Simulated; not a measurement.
## InP with Ti replacing In: what each run costs

InP with Ti replacing In, cell charge +1. Cell: 54 atoms, space group F-43m, a = 12.433 Å, b = 12.433 Å, c = 12.433 Å, α = 60.00°, β = 60.00°, γ = 60.00°.

All runs are DFT with the program on 4 threads of Arm Neoverse V1 (aarch64; 8 cores open to the job, memory cap 8.0 GiB, no GPU), a shared host.

**Question.** Rank the runs by wall time, shortest first.
A. single point, PBE, 420 eV, 2×2×2 k-points, smearing 0.01 eV
B. single point at relaxed positions, r2SCAN, 500 eV, 2×2×2 k-points, smearing 0.01 eV
C. relaxation of the ions, PBE, 420 eV, 2×2×2 k-points, smearing 0.01 eV

**Answer.** A (76 s, 5.9 GiB), B (1.9 min, 5.9 GiB), C (3 min, 6.3 GiB).
